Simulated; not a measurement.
# BP: LAPW beside PAW

The same cell of BP is computed with LAPW, all electrons, PAW with frozen cores and all-electron PAW on datasets made for the crystal, to set the results side by side.

Method: DFT PBE, scalar-relativistic.

## (1) Starting point

The structure is cubic, space group F-43m (No. 216). The conventional cell has a = 4.538 Å, b = 4.538 Å, c = 4.538 Å, α = 90.00°, β = 90.00°, γ = 90.00°. Around B (site symmetry -43m) lie 4 P at 1.97 Å. Around P (site symmetry -43m) lie 4 B at 1.97 Å.

Structure file:

```cif
data_structure
_symmetry_space_group_name_H-M 'P 1'
_symmetry_Int_Tables_number 1
_cell_length_a 3.2089
_cell_length_b 3.2089
_cell_length_c 3.2089
_cell_angle_alpha 60.000
_cell_angle_beta 60.000
_cell_angle_gamma 60.000
_cell_volume 23.36
loop_
_atom_site_label
_atom_site_type_symbol
_atom_site_fract_x
_atom_site_fract_y
_atom_site_fract_z
_atom_site_occupancy
B1 B 0.00000 0.00000 0.00000 1
P1 P 0.75000 0.75000 0.75000 1
```

The cell is a deposited one (Crystallography Open Database entry 9008835); the temperature and pressure of the measurement aren't taken into account, and nothing was relaxed.

Atoms are numbered in the order of the input: B1, P2.

## (2) LAPW, all electrons

Input file input.yaml:

```yaml
crystal:
  lattice:
    - [0.0, 2.269, 2.269]
    - [2.269, 0.0, 2.269]
    - [2.269, 2.269, 0.0]
  atoms:
    - { symbol: B, position: [0.0, 0.0, 0.0] }
    - { symbol: P, position: [0.75, 0.75, 0.75] }
kpoints:
  mp_grid: { grid: [12, 12, 12] }
  band_path:
    path:
      - [0.0, 0.0, 0.0]
      - [-0.5, -0.5, 0.0]
      - [-0.375, -0.375, 0.25]
      - [-0.375, 0.0, 0.375]
      - [0.0, 0.0, 0.0]
      - [0.0, 0.0, 0.5]
      - [-0.5, -0.25, 0.25]
      - [-0.5, -0.5, 0.0]
    npoints: 8
scf:
  occupations: { method: fermi_dirac, width: 0.08 }
hamiltonian:
  xc: pbe
  pseudopotentials: { kind: all_electron, lapw: { basis_error: 0.0005 } }
output:
  forces: true
  stress: true
  eigenvalues: true
  populations: true
  dos: { projected: true, de: 0.2, e_range: [-14, 8] }
```

Output:

```text
B: projections on atomic orbitals take those of the free atom 1s2 2s2 2p1, of charge +0.00 (hamiltonian.pseudopotentials.projection_atoms)
P: projections on atomic orbitals take those of the free atom 1s2 2s2 2p6 3s2 3p3, of charge +0.00 (hamiltonian.pseudopotentials.projection_atoms)
LAPW: plane waves up to 9.011 Å⁻¹, error target 5.0e-4 eV per atom; small_component_spin mean_spin; B in spheres of 0.907 Å, 5 of its electrons in bands, Dirac shells []; P in spheres of 1.058 Å, 13 of its electrons in bands, Dirac shells []
Engine: dft
Pseudopotentials: kind: all_electron
Pseudopotential: B, LAPW, valence charge 5, Koelling and Harmon's equation, gaussian nucleus
Pseudopotential: P, LAPW, valence charge 13, Koelling and Harmon's equation, gaussian nucleus
Functional definition: PBE
  parameter kappa = 0.804
  parameter beta = 0.06672455060314922
  exchange = pbe_x(kappa = kappa, mu = beta*pi^2/3)
  correlation = pbe_c(beta = beta)
Crystal: 2 atoms, lattice volume = 23.363 Å³
Basis set: ecut = 309.3569808807364 eV, 283 PW (Γ), exchange–correlation at level 2
Bands: 13, of which v1, the nominal top of the filled ones, is band 9 counted from 1 (8 counted from 0)
Symmetry: 24 space group operations
Space group: F-43m (ITA 216), of the structure as read, at distance tolerance 2.9e-5 Å
k-points: 72 of 1728 (time reversal used)
Non-local potential: B, projectors of the file, none
Non-local potential: P, projectors of the file, none
Initial density: superposition of atomic densities (chi_scale 0.1, normalization cell, long waves kept (reshape's long-wave potential 0.00 eV rms))
Initial wavefunctions: plane waves of lowest kinetic energy (no species holds an atomic orbital)
Functional: x = pbe(κ = 0.804, μ = 0.2195149727645171), c = pbe(β = 0.06672455060314922)
iter 1 solved again at ethr=1.07e-2 eV; its pass at ethr=1.00e-1 eV (dr2=1.92e0 eV) is discarded
SCF iter   1: F=—  HF=-9986.694592 eV  |F-HF|=—  |Δ(HF+E_count)|=         —  Δρ=8.58e-2  dr2=1.93e0  ethr=1.07e-2  ⟨swp⟩=2.0  Hψ=6960  notcnv=0
preconditioner: auto → none  [insulator: Δε(μ)=1.926 eV  Ē_g=12.925 eV  σ=0.080 eV  W_gap=1.00  n_scr=8 (ndim 8)  ℏωp=21.7 eV  f_vac=0.000  D(μ)=0.00/eV (n_scr^D=0)  ε∞_Penn≈3.8]
iter 2 solved again at ethr=8.48e-4 eV; its pass at ethr=1.07e-2 eV (dr2=1.53e-1 eV) is discarded
SCF iter   2: F=—  HF=-9986.061679 eV  |F-HF|=—  |Δ(HF+E_count)|=   6.33e-1  Δρ=2.78e-2  dr2=1.53e-1  ethr=8.48e-4  ⟨swp⟩=2.0  Hψ=4845  notcnv=0
SCF iter   3: F=—  HF=-9986.024646 eV  |F-HF|=—  |Δ(HF+E_count)|=         —  Δρ=1.10e-2  dr2=2.07e-2  ethr=8.48e-4  ⟨swp⟩=2.0  Hψ=2583  notcnv=0
the basis was enlarged: its passes take 206.9 KiB over the memory plan, 1 of 1 planned eigensolver slots
SCF iter   4: F=—  HF=-9986.021939 eV  |F-HF|=—  |Δ(HF+E_count)|=   2.71e-3  Δρ=1.32e-3  dr2=1.75e-4  ethr=1.15e-4  ⟨swp⟩=2.4  Hψ=2480  notcnv=0
SCF iter   5: F=—  HF=-9986.022051 eV  |F-HF|=—  |Δ(HF+E_count)|=   1.12e-4  Δρ=1.49e-4  dr2=2.91e-6  ethr=9.72e-7  ⟨swp⟩=2.8  Hψ=2417  notcnv=0
SCF iter   6: F=-9986.022055 eV  HF=-9986.022055 eV  |F-HF|=7.99e-8  |Δ(HF+E_count)|=   3.46e-6  Δρ=1.61e-5  dr2=3.23e-8  ethr=1.62e-8  ⟨swp⟩=3.0  Hψ=2530  notcnv=0
SCF 1 converged in 6 iterations: F = -9986.022055 eV  dr2 = 3.23e-8
NSCF: frozen V_eff on 57 k-points
SCF converged after 6 iterations
Free energy (F): -9986.022055 eV
Harris-Foulkes:  -9986.022055 eV  (|F-HF|=7.99e-8)
Internal energy: -9986.022049 eV  (E = F + TS)
E sigma→0 (E₀):  -9986.022052 eV
Entropy (-TS):   -0.000005 eV (-0.003 meV/atom)
Fermi energy:    10.801628 eV
--- Per-component energies (eV) ---
  E_band       = -1264.068047
  E_kinetic    = 10016.162259
  E_xc         = -743.632789
  E_electrostatic = -19258.551520  (all electrons and nuclei)
  E_smearing   = -0.000005  (= −TS)
  E_closure    = 0.000000  (closes the sum)
  E_atoms      = -9973.111326  (free atoms, spherical and without spin; not in F)
  Σ components = -9986.022055   (vs F -9986.022055, Δ=0.00e0)
  Basis errors (estimates in eV, not in F): energy 3.0e-4 per atom: plane waves 2.8e-4 (1.7e-4 summed), levels above the bands 7.3e-50, relativity 5.4e-9, radial functions 2.0e-5, core shells 6.1e-15; eigenvalues (radial functions only) 1.4e-6; not estimated: angular momenta, meshes, grids; target (lapw.basis_error) 5.0e-4; muffin-tin radii B 0.907 Å, P 1.058 Å
--- Forces (eV/Å), atoms counted from 1 ---
  atom   1  B     -0.00000000    -0.00000000     0.00000000
  atom   2  P      0.00000000    -0.00000000    -0.00000000
  max |Σ_I F_I| component: 3.70e-17 eV/Å
--- Stress (GPa, compression-positive) ---
        1.084807      -0.000000      -0.000000
       -0.000000       1.084807       0.000000
       -0.000000       0.000000       1.084807
  P = ⅓ Tr σ = 1.0848 GPa (10.848 kbar)
--- Band table (eV; the first three rows and the last of 72) ---
  k-point 0: bands = ["-162.7710", "-158.1674", "-108.6437", "-108.6437", "-108.6437", "-5.2574", "10.1995", "10.1995", "10.1995", "13.6066", "13.6066", "13.6066", "17.5788"]
  k-point 1: bands = ["-162.7710", "-158.1674", "-108.6438", "-108.6437", "-108.6437", "-5.1322", "9.2408", "9.9864", "9.9864", "13.9012", "13.9012", "13.9567", "17.9469"]
  k-point 2: bands = ["-162.7710", "-158.1674", "-108.6438", "-108.6438", "-108.6438", "-4.7597", "7.3665", "9.5360", "9.5360", "14.2212", "14.5084", "14.5084", "18.8665"]
  k-point 71: bands = ["-162.7710", "-158.1674", "-108.6438", "-108.6438", "-108.6438", "-0.1303", "2.1459", "4.5302", "4.7342", "15.5286", "16.9605", "17.4404", "17.6481"]
--- Löwdin populations: 2 sites ---
  site symbol       q [e]
     0      B      5.6245
     1      P     14.3168
  spilling = 0.002935 (of n_electrons = 20.000000)
```

It took 14 s on 1 thread, shared host.

Result: pressure 1.08 GPa; gap 1.24 eV.

Levels at the path's labelled points, in eV from the valence-band top:

```
point  band 6  band 7  band 8  band 9  band 10  band 11  band 12
    Γ  -15.46    0.00    0.00    0.00     3.41     3.41     3.41
    X  -10.60   -8.58   -4.11   -4.11     1.34     1.66    12.08
    U  -10.61   -8.16   -6.22   -3.50     2.15     6.00     9.71
    K  -10.61   -8.16   -6.22   -3.50     2.15     6.00     9.71
    Γ  -15.46    0.00    0.00    0.00     3.41     3.41     3.41
    L  -12.13   -9.03   -1.76   -1.76     3.78     4.71     4.71
    W  -10.33   -8.05   -5.67   -5.47     5.33     6.76     7.24
    X  -10.60   -8.58   -4.11   -4.11     1.34     1.66    12.08
```

States per cell in windows of 1 eV (zero at the valence-band top; grid of 0.20 eV, so sharp peaks spill over the borders):

```
from  to  total  P 3p  B 2p  B 2s  P 3s
 -10  -9   0.00  0.00  0.00  0.00  0.00
  -9  -8   0.35  0.18  0.07  0.08  0.01
  -8  -7   0.81  0.39  0.13  0.21  0.06
  -7  -6   0.34  0.15  0.08  0.06  0.04
  -6  -5   0.75  0.38  0.27  0.06  0.04
  -5  -4   0.88  0.44  0.35  0.05  0.03
  -4  -3   1.09  0.55  0.47  0.04  0.02
  -3  -2   0.97  0.48  0.44  0.02  0.01
  -2  -1   0.62  0.30  0.30  0.01  0.01
  -1   0   0.20  0.09  0.10  0.00  0.00
   0   1   0.00  0.00  0.00  0.00  0.00
   1   2   0.09  0.02  0.02  0.02  0.01
   2   3   0.46  0.11  0.14  0.08  0.05
   3   4   0.95  0.24  0.32  0.10  0.09
   4   5   1.06  0.27  0.37  0.09  0.10
   5   6   1.28  0.42  0.36  0.11  0.08
```

## (3) PAW with frozen cores

Changes to input.yaml since step 2:

```diff
@@ -25,3 +25,3 @@
   xc: pbe
-  pseudopotentials: { kind: all_electron, lapw: { basis_error: 0.0005 } }
+  pseudopotentials: { kind: paw }
 output:
@@ -30,3 +30,5 @@
   eigenvalues: true
+  efg: { contact_densities: true }
   populations: true
+  bader: true
   dos: { projected: true, de: 0.2, e_range: [-14, 8] }
```

Output:

```text
[... 1 set-up line as earlier in the session ...]
Pseudopotentials: kind: paw
Pseudopotential: B, paw, valence charge 3, recommended cutoff 420 eV (normal)
Pseudopotential: P, paw, valence charge 5, recommended cutoff 420 eV (normal)
[... 5 set-up lines as earlier in the session ...]
Crystal: 2 atoms, lattice volume = 23.363 Å³
Basis set: ecut = 420 eV, 459 PW (Γ), exchange–correlation on 48×48×48 points (8 copies of the dense FFT grid, shifted against one another)
Bands: 8, of which v1, the nominal top of the filled ones, is band 4 counted from 1 (3 counted from 0)
[... 2 set-up lines as earlier in the session ...]
k-points: 72 of 1728 (time reversal used)
Non-local potential: B, projectors of the file, l = 0: 2, l = 1: 2, l = 2: 1
Non-local potential: P, projectors of the file, l = 0: 2, l = 1: 2, l = 2: 2
PAW form: soft (Blöchl's): semilocal exchange-correlation on the pseudo side does not see the compensation charge
PAW one-centre angular grid: B, 110 points (default); XC on 64 Gauss nodes
PAW one-centre angular grid: P, 110 points (default); XC on 64 Gauss nodes
Initial density: superposition of atomic densities (neutral atoms: chi_scale 0, normalization atom), corrected by the library's trained network
Initial wavefunctions: pseudopotential atomic-orbital guess
[... 1 set-up line as earlier in the session ...]
SCF iter   1: F=—  HF=-912.446543 eV  |F-HF|=—  |Δ(HF+E_count)|=         —  Δρ=1.58e-3  dr2=5.15e-4  ethr=1.77e-3  ⟨swp⟩=6.1  Hψ=5286  notcnv=0
preconditioner: auto → none  [insulator: Δε(μ)=1.235 eV  Ē_g=12.797 eV  σ=0.080 eV  W_gap=1.00  n_scr=0 (ndim 8)  ℏωp=21.7 eV  f_vac=0.000  D(μ)=0.00/eV (n_scr^D=0)  ε∞_Penn≈3.9]
SCF iter   2: F=—  HF=-912.446727 eV  |F-HF|=—  |Δ(HF+E_count)|=   1.83e-4  Δρ=8.69e-4  dr2=1.72e-4  ethr=6.43e-6  ⟨swp⟩=2.1  Hψ=1409  notcnv=0
SCF iter   3: F=—  HF=-912.446694 eV  |F-HF|=—  |Δ(HF+E_count)|=   3.25e-5  Δρ=4.06e-4  dr2=1.79e-5  ethr=2.15e-6  ⟨swp⟩=2.0  Hψ=816  notcnv=0
SCF iter   4: F=—  HF=-912.446715 eV  |F-HF|=—  |Δ(HF+E_count)|=   2.10e-5  Δρ=1.28e-4  dr2=4.77e-6  ethr=2.24e-7  ⟨swp⟩=2.0  Hψ=864  notcnv=0
SCF iter   5: F=—  HF=-912.446714 eV  |F-HF|=—  |Δ(HF+E_count)|=   1.17e-6  Δρ=3.58e-5  dr2=3.75e-7  ethr=5.96e-8  ⟨swp⟩=2.0  Hψ=810  notcnv=0
SCF iter   6: F=-912.446714 eV  HF=-912.446714 eV  |F-HF|=2.32e-8  |Δ(HF+E_count)|=   9.50e-8  Δρ=1.05e-5  dr2=3.23e-8  ethr=1.25e-9  ⟨swp⟩=5.4  Hψ=2950  notcnv=0
SCF 1 converged in 6 iterations: F = -912.446714 eV  dr2 = 3.23e-8
NSCF: frozen V_eff on 57 k-points
SCF converged after 6 iterations
Free energy (F): -912.446714 eV
Harris-Foulkes:  -912.446714 eV  (|F-HF|=2.32e-8)
Internal energy: -912.446708 eV  (E = F + TS)
E sigma→0 (E₀):  -912.446711 eV
Entropy (-TS):   -0.000005 eV (-0.003 meV/atom)
Fermi energy:    9.864797 eV
--- Per-component energies (eV) ---
  E_band       = 22.180179
  E_kinetic    = 121.694004
  E_local      = -67.905495  (includes V_loc(G=0)·N_el)
  E_nonlocal   = 45.026901
  E_hartree    = 17.051447
  E_xc         = -94.858840
  E_vxc        = -100.530945  (∫ρ·V_xc dr)
  E_paw        = -647.963208  (= ΣΔE_a)
  E_vpaw       = -10.207444  (= ΣTr[D̂ρ^β])
  E_aug_tail   = 0.000001  (compensation charges beyond the density's cutoff)
  E_ewald      = -285.491518
  E_smearing   = -0.000005  (= −TS)
  E_closure    = -0.000000  (closes the sum)
  Σ components = -912.446714   (vs F -912.446714, Δ=0.00e0)
--- Forces (eV/Å), atoms counted from 1 ---
  atom   1  B     -0.00000000     0.00000000    -0.00000000
  atom   2  P      0.00000000     0.00000000     0.00000000
  max |Σ_I F_I| component: 3.52e-16 eV/Å
--- Stress (GPa, compression-positive) ---
        1.129214      -0.000000      -0.000000
       -0.000000       1.129214       0.000000
       -0.000000       0.000000       1.129214
  P = ⅓ Tr σ = 1.1292 GPa (11.292 kbar)
--- PAW observables at the nuclei: V_zz in 10²¹ V/m², potentials from the cell's mean, atoms counted from 1 ---
  atom   1  B  V_zz =    +0.000000   η = 0.0000   by run symmetry: forbidden
            electrostatic potential = -326.090492 V   contact ρ = 486.106876 e/Å³
  atom   2  P  V_zz =    +0.000000   η = 0.0000   by run symmetry: forbidden
            electrostatic potential = -1495.538613 V   contact ρ = 16015.873049 e/Å³
--- Band table (eV; the first three rows and the last of 72) ---
  k-point 0: bands = ["-6.1926", "9.2642", "9.2642", "9.2642", "12.6682", "12.6682", "12.6682", "16.6358"]
  k-point 1: bands = ["-6.0674", "8.3051", "9.0509", "9.0509", "12.9629", "12.9629", "13.0185", "17.0036"]
  k-point 2: bands = ["-5.6951", "6.4303", "8.6002", "8.6002", "13.2828", "13.5700", "13.5700", "17.9229"]
  k-point 71: bands = ["-1.0650", "1.2071", "3.5933", "3.7975", "14.5894", "16.0227", "16.5004", "16.7066"]
--- Löwdin populations: 2 sites ---
  site symbol       q [e]
     0      B      3.6871
     1      P      4.2506
  spilling = 0.007793 (of n_electrons = 8.000000)
--- Bader charges: 2 sites ---
  site symbol  charge [e]  shift [e]
     0      B      0.4618     0.0018
     1      P     -0.4618     0.0018
  estimated error of the sums over rays = 2.7e-4 e
```

Run time: 35 s. Hardware: 1 thread, shared host.

In short: pressure 1.13 GPa; gap 1.24 eV.

```
atom  Bader charge (e)  basin volume (Å³)
  B1             +0.46               6.99
  P2             -0.46              16.37
```

[end of part 1 of 2]
